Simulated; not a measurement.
# AlP: energies, forces and stress near the listed structure

How do energy, forces, pressure and gap of AlP change under moves of single atoms, further strains and shifts? Each case is one self-consistent run.

Computed with an electronic-structure code (DFT PBEsol, scalar-relativistic, plane waves, PAW, unless a step's input says otherwise).

### Step 1. The system as given

It takes space group P6_3mc (No. 186, hexagonal). The conventional cell has a = 3.863 Å, b = 3.863 Å, c = 6.341 Å, α = 90.00°, β = 90.00°, γ = 120.00°. Al (site symmetry 3m) is surrounded by 4 P at 2.37 to 2.38 Å. P (site symmetry 3m) has 4 Al at 2.37 to 2.38 Å as nearest neighbours.

Coordinates:

```
Al P
1.0
     3.86348    0.00000    0.00000
    -1.93174    3.34587    0.00000
     0.00000    0.00000    6.34144
Al P
2 2
Direct
  0.33333 0.66667 0.00007
  0.66667 0.33333 0.50007
  0.33333 0.66667 0.37493
  0.66667 0.33333 0.87493
```

The structure comes from the Materials Project (structure only).

### Step 2. A distortion that keeps the symmetry

The change: strain xx, yy, zz, yz, xz, xy = +4.0, +4.0, +2.5, +0.0, +0.0, +0.0 %; atoms moved by 0.06 Å root mean square, at most 0.06 Å.

input.yaml

```yaml
crystal:
  lattice:
    - [4.0171334994, 0.0, 0.0]
    - [-2.0085667498, 3.4789396609, 0.0]
    - [0.0, 0.0, 6.4985206968]
  atoms:
    - { symbol: Al, position: [0.33333333, 0.66666667, -0.0093925687] }
    - { symbol: Al, position: [0.66666667, 0.33333333, 0.4906074313] }
    - { symbol: P, position: [0.33333333, 0.66666667, 0.3843925687] }
    - { symbol: P, position: [0.66666667, 0.33333333, 0.8843925687] }
basis:
  ecutwfc: 420
kpoints:
  mp_grid: { grid: [9, 9, 4] }
hamiltonian:
  xc: pbesol
scf:
  occupations: { method: gaussian, width: 0.02 }
output:
  forces: true
  stress: true
  eigenvalues: true
```

Command:

```sh
> dft run input.yaml --threads 1 --pin off --max-ram 1331MiB --backend cpu --events-out ev --progress --plain --runs-dir out
```

Standard output, shortened:

```text
Warning: RAYON_NUM_THREADS=1 ignored (pool sized by the plan → 1); use --threads N
[...]
Pseudopotentials: kind: paw
Pseudopotential: Al, paw, valence charge 3, recommended cutoff 420 eV (normal), Al.paw
Pseudopotential: P, paw, valence charge 5, recommended cutoff 420 eV (normal), P.paw
Functional definition: PBEsol
[...]
Crystal: 4 atoms, lattice volume = 90.819 Å³
Basis set: ecut = 420 eV, 1785 PW (Γ), exchange–correlation on 54×54×90 points (8 copies of the dense FFT grid, shifted against one another)
Bands: 12, of which v1, the nominal top of the filled ones, is band 8 counted from 1 (7 counted from 0)
Symmetry: 12 space group operations
Space group: P63mc (ITA 186), of the structure as read, at distance tolerance 4.5e-5 Å
k-points: 36 of 324 (time reversal used)
[...]
SCF iter   1: F=—  HF=-2531.156224 eV  |F-HF|=—  |Δ(HF+E_count)|=         —  Δρ=3.38e-3  dr2=1.93e-2  ethr=1.77e-3  ⟨swp⟩=7.9  Hψ=3565  notcnv=0
[...]
SCF iter   6: F=-2531.151091 eV  HF=-2531.151091 eV  |F-HF|=9.01e-10  |Δ(HF+E_count)|=   1.38e-8  Δρ=1.84e-6  dr2=2.82e-9  ethr=5.83e-10  ⟨swp⟩=4.0  Hψ=2357  notcnv=0
[...]
SCF converged after 6 iterations
Free energy (F): -2531.151091 eV
[...]
E sigma→0 (E₀):  -2531.151091 eV
Fermi energy:    5.079394 eV
[...]
--- Forces (eV/Å), atoms counted from 1 ---
  atom   1  Al    -0.00000000    -0.00000000     0.68401063
  atom   2  Al     0.00000000     0.00000000     0.68401063
  atom   3  P     -0.00000000    -0.00000000    -0.68401287
  atom   4  P      0.00000000     0.00000000    -0.68401287
[...]
--- Stress (GPa, compression-positive) ---
       -6.684507      -0.000000       0.000000
       -0.000000      -6.684507       0.000000
        0.000000       0.000000      -7.895068
  P = ⅓ Tr σ = -7.0880 GPa (-70.880 kbar)
--- Band table (eV; the first three rows and the last of 36) ---
  k-point 0: bands = ["-6.9561", "-5.5378", "-0.8328", "3.0605", "3.0605", "3.8926", "3.8926", "4.3716", "5.7872", "6.4379", "8.0764", "8.0764"]
[...]
```

Wall time 2.2 s (1 thread of an x86-64 CPU, shared host); peak memory 0.37 GiB.

### Step 3. A single atom displaced

The change: atom 2 (Al) moved by 0.23 Å.

input.yaml

```yaml
crystal:
  lattice:
    - [3.8634827889, 0.0, 0.0]
    - [-1.9317413945, 3.3458742423, 0.0]
    - [0.0, 0.0, 6.34144315]
  atoms:
    - { symbol: Al, position: [0.33333333, 0.66666667, 6.9e-05] }
    - { symbol: Al, position: [0.7196228453, 0.3927228903, 0.4913391259] }
    - { symbol: P, position: [0.33333333, 0.66666667, 0.374931] }
    - { symbol: P, position: [0.66666667, 0.33333333, 0.874931] }
basis:
  ecutwfc: 420
kpoints:
  mp_grid: { grid: [9, 9, 4] }
hamiltonian:
  xc: pbesol
scf:
  occupations: { method: gaussian, width: 0.02 }
output:
  forces: true
  stress: true
  eigenvalues: true
```

Command:

```sh
> dft run input.yaml --threads 1 --pin off --max-ram 1331MiB --backend cpu --events-out ev --progress --plain --runs-dir out
```

Standard output, shortened:

```text
Warning: RAYON_NUM_THREADS=1 ignored (pool sized by the plan → 1); use --threads N
[...]
Pseudopotentials: kind: paw
Pseudopotential: Al, paw, valence charge 3, recommended cutoff 420 eV (normal), Al.paw
Pseudopotential: P, paw, valence charge 5, recommended cutoff 420 eV (normal), P.paw
Functional definition: PBEsol
[...]
Crystal: 4 atoms, lattice volume = 81.974 Å³
Basis set: ecut = 420 eV, 1617 PW (Γ), exchange–correlation on 54×54×90 points (8 copies of the dense FFT grid, shifted against one another)
Bands: 12, of which v1, the nominal top of the filled ones, is band 8 counted from 1 (7 counted from 0)
Symmetry: 1 space group operations
Space group: P1 (ITA 1), of the structure as read, at distance tolerance 4.3e-5 Å
k-points: 163 of 324 (time reversal used)
[...]
SCF iter   1: F=—  HF=-2531.201475 eV  |F-HF|=—  |Δ(HF+E_count)|=         —  Δρ=3.38e-3  dr2=1.66e-2  ethr=1.77e-3  ⟨swp⟩=7.8  Hψ=16521  notcnv=0
[...]
SCF iter   7: F=-2531.196606 eV  HF=-2531.196606 eV  |F-HF|=1.69e-9  |Δ(HF+E_count)|=   1.80e-8  Δρ=2.72e-6  dr2=6.16e-9  ethr=5.23e-10  ⟨swp⟩=3.1  Hψ=7937  notcnv=0
[...]
SCF converged after 7 iterations
Free energy (F): -2531.196606 eV
[...]
E sigma→0 (E₀):  -2531.196606 eV
Fermi energy:    5.969060 eV
[...]
--- Forces (eV/Å), atoms counted from 1 ---
  atom   1  Al    -0.01293893    -0.02345961    -0.10268402
  atom   2  Al    -1.45682181    -1.77813488     0.97752073
  atom   3  P      1.41174438     1.66440774    -0.54001384
  atom   4  P      0.05801159     0.13718141    -0.33482410
[...]
--- Stress (GPa, compression-positive) ---
        4.483739       1.773535      -1.577908
        1.773523      -1.190293      -1.624323
       -1.577911      -1.624350      -0.816187
  P = ⅓ Tr σ = 0.8258 GPa (8.258 kbar)
--- Band table (eV; the first three rows and the last of 163) ---
  k-point 0: bands = ["-6.5997", "-4.9241", "-0.5722", "3.6831", "4.3008", "4.8134", "4.9899", "5.2671", "7.2732", "8.1569", "8.9808", "9.4214"]
[...]
```

Run time: 9.2 s. Hardware: 1 thread of an x86-64 CPU, shared host; peak memory 0.49 GiB.

### Step 4. A distortion of lower symmetry

What differs from the listed cell: strain xx, yy, zz, yz, xz, xy = +2.2, -1.3, -0.2, +0.0, +0.8, +0.0 %; atoms moved by 0.25 Å root mean square, at most 0.32 Å.

input.yaml

```yaml
crystal:
  lattice:
    - [3.9498316292, 0.0, 0.0292465647]
    - [-1.9749158147, 3.3027793821, -0.0146232824]
    - [0.0480047246, 0.0, 6.3260968576]
  atoms:
    - { symbol: Al, position: [0.2947018121, 0.584345637, -0.0243405551] }
    - { symbol: Al, position: [0.7103561851, 0.415654363, 0.4756594449] }
    - { symbol: P, position: [0.3355843915, 0.6762267902, 0.3993405551] }
    - { symbol: P, position: [0.6593576113, 0.3237732098, 0.8993405551] }
basis:
  ecutwfc: 420
kpoints:
  mp_grid: { grid: [9, 9, 4] }
hamiltonian:
  xc: pbesol
scf:
  occupations: { method: gaussian, width: 0.02 }
output:
  forces: true
  stress: true
  eigenvalues: true
```

Command:

```sh
> dft run input.yaml --threads 1 --pin off --max-ram 1331MiB --backend cpu --events-out ev --progress --plain --runs-dir out
```

Standard output, shortened:

```text
Warning: RAYON_NUM_THREADS=1 ignored (pool sized by the plan → 1); use --threads N
[...]
Pseudopotentials: kind: paw
Pseudopotential: Al, paw, valence charge 3, recommended cutoff 420 eV (normal), Al.paw
Pseudopotential: P, paw, valence charge 5, recommended cutoff 420 eV (normal), P.paw
Functional definition: PBEsol
[...]
Crystal: 4 atoms, lattice volume = 82.522 Å³
Basis set: ecut = 420 eV, 1641 PW (Γ), exchange–correlation on 54×54×90 points (8 copies of the dense FFT grid, shifted against one another)
Bands: 12, of which v1, the nominal top of the filled ones, is band 8 counted from 1 (7 counted from 0)
Symmetry: 2 space group operations
Space group: Cc (ITA 9), of the structure as read, at distance tolerance 4.4e-5 Å
k-points: 95 of 324 (time reversal used)
[...]
SCF iter   1: F=—  HF=-2530.317357 eV  |F-HF|=—  |Δ(HF+E_count)|=         —  Δρ=3.29e-3  dr2=1.47e-2  ethr=1.77e-3  ⟨swp⟩=7.9  Hψ=9670  notcnv=0
[...]
SCF iter   6: F=-2530.312927 eV  HF=-2530.312927 eV  |F-HF|=4.05e-11  |Δ(HF+E_count)|=  5.48e-10  Δρ=1.22e-6  dr2=9.34e-10  ethr=9.20e-11  ⟨swp⟩=3.8  Hψ=5879  notcnv=0
[...]
SCF converged after 6 iterations
Free energy (F): -2530.312927 eV
[...]
E sigma→0 (E₀):  -2530.312927 eV
Fermi energy:    5.810550 eV
[...]
--- Forces (eV/Å), atoms counted from 1 ---
  atom   1  Al    -0.54662986     2.24646018     1.63970410
  atom   2  Al    -0.54662986    -2.24646018     1.63970410
  atom   3  P      0.54662946     1.86453741    -1.63969982
  atom   4  P      0.54662946    -1.86453741    -1.63969982
[...]
--- Stress (GPa, compression-positive) ---
       13.323693       0.000000      -1.246993
        0.000000      -0.825983      -0.000000
       -1.246993      -0.000000      -5.509671
  P = ⅓ Tr σ = 2.3293 GPa (23.293 kbar)
--- Band table (eV; the first three rows and the last of 95) ---
  k-point 0: bands = ["-6.6580", "-5.1670", "0.0080", "3.0593", "3.8034", "4.4255", "5.1807", "5.6997", "6.9470", "7.8941", "8.7598", "9.3842"]
[...]
```

It took 5.2 s on 1 thread of an x86-64 CPU, shared host; peak memory 0.43 GiB.

### Step 5. A distortion that keeps the symmetry

Against the listed cell: strain xx, yy, zz, yz, xz, xy = +1.3, +1.3, -7.7, +0.0, +0.0, +0.0 %; atoms moved by 0.10 Å root mean square, at most 0.10 Å.

input.yaml

```yaml
crystal:
  lattice:
    - [3.9135535258, 0.0, 0.0]
    - [-1.956776763, 3.3892367725, 0.0]
    - [0.0, 0.0, 5.8528983697]
  atoms:
    - { symbol: Al, position: [0.33333333, 0.66666667, -0.0157002812] }
    - { symbol: Al, position: [0.66666667, 0.33333333, 0.4842997188] }
    - { symbol: P, position: [0.33333333, 0.66666667, 0.3907002812] }
    - { symbol: P, position: [0.66666667, 0.33333333, 0.8907002812] }
basis:
  ecutwfc: 420
kpoints:
  mp_grid: { grid: [9, 9, 4] }
hamiltonian:
  xc: pbesol
scf:
  occupations: { method: gaussian, width: 0.02 }
output:
  forces: true
  stress: true
  eigenvalues: true
```

Command:

```sh
> dft run input.yaml --threads 1 --pin off --max-ram 1331MiB --backend cpu --events-out ev --progress --plain --runs-dir out
```

Standard output, shortened:

```text
Warning: RAYON_NUM_THREADS=1 ignored (pool sized by the plan → 1); use --threads N
[...]
Pseudopotentials: kind: paw
Pseudopotential: Al, paw, valence charge 3, recommended cutoff 420 eV (normal), Al.paw
Pseudopotential: P, paw, valence charge 5, recommended cutoff 420 eV (normal), P.paw
Functional definition: PBEsol
[...]
Crystal: 4 atoms, lattice volume = 77.633 Å³
Basis set: ecut = 420 eV, 1519 PW (Γ), exchange–correlation on 54×54×80 points (8 copies of the dense FFT grid, shifted against one another)
Bands: 12, of which v1, the nominal top of the filled ones, is band 8 counted from 1 (7 counted from 0)
Symmetry: 12 space group operations
Space group: P63mc (ITA 186), of the structure as read, at distance tolerance 4.3e-5 Å
k-points: 36 of 324 (time reversal used)
[...]
SCF iter   1: F=—  HF=-2531.182557 eV  |F-HF|=—  |Δ(HF+E_count)|=         —  Δρ=2.92e-3  dr2=1.08e-2  ethr=1.77e-3  ⟨swp⟩=7.7  Hψ=3565  notcnv=0
[...]
SCF iter   6: F=-2531.179534 eV  HF=-2531.179534 eV  |F-HF|=2.48e-10  |Δ(HF+E_count)|=   8.09e-9  Δρ=1.32e-6  dr2=1.59e-9  ethr=2.39e-10  ⟨swp⟩=3.8  Hψ=2267  notcnv=0
[...]
SCF converged after 6 iterations
Free energy (F): -2531.179534 eV
[...]
E sigma→0 (E₀):  -2531.179534 eV
Fermi energy:    6.559366 eV
[...]
--- Forces (eV/Å), atoms counted from 1 ---
  atom   1  Al    -0.00000000     0.00000000     0.62177357
  atom   2  Al    -0.00000000    -0.00000000     0.62177357
  atom   3  P      0.00000000    -0.00000000    -0.62176616
  atom   4  P      0.00000000    -0.00000000    -0.62176616
[...]
--- Stress (GPa, compression-positive) ---
        2.695472       0.000000      -0.000000
        0.000000       2.695472      -0.000000
        0.000000      -0.000000       7.487262
  P = ⅓ Tr σ = 4.2927 GPa (42.927 kbar)
--- Band table (eV; the first three rows and the last of 36) ---
  k-point 0: bands = ["-6.3464", "-4.1718", "0.0841", "4.0442", "4.0442", "5.3083", "5.3083", "6.2705", "7.0053", "9.1868", "9.3556", "9.3556"]
[...]
```

Wall time 1.9 s (1 thread of an x86-64 CPU, shared host); peak memory 0.37 GiB.

### Step 6. All points side by side

| step | case | energy (meV/atom) | pressure (GPa) | largest force (eV/Å) | gap on the mesh (eV) |
| --- | --- | --- | --- | --- | --- |
| 2 | a distortion that keeps the symmetry | +0.0 | -7.1 | 0.68 | 1.42 |
| 3 | a single atom displaced | -11.4 | 0.8 | 2.50 | 1.40 |
| 4 | a distortion of lower symmetry | +209.5 | 2.3 | 2.83 | 0.22 |
| 5 | a distortion that keeps the symmetry | -7.1 | 4.3 | 0.62 | 0.58 |

Energies are counted from step 2, with the smearing taken to zero. 

Among the distorted cells of the listed formula and level the largest force, 2.83 eV/Å, comes in step 4, shared by 2 atoms. The pressure is 4.3 GPa in the smallest cell and -7.1 GPa in the largest; between them shape and moved atoms count too. Among the distorted cells of the listed formula and level the gap runs from 0.22 eV to 1.42 eV.

These are semilocal Kohn-Sham gaps, which aren't the measured quantity. Such gaps usually fall short of the measured ones.
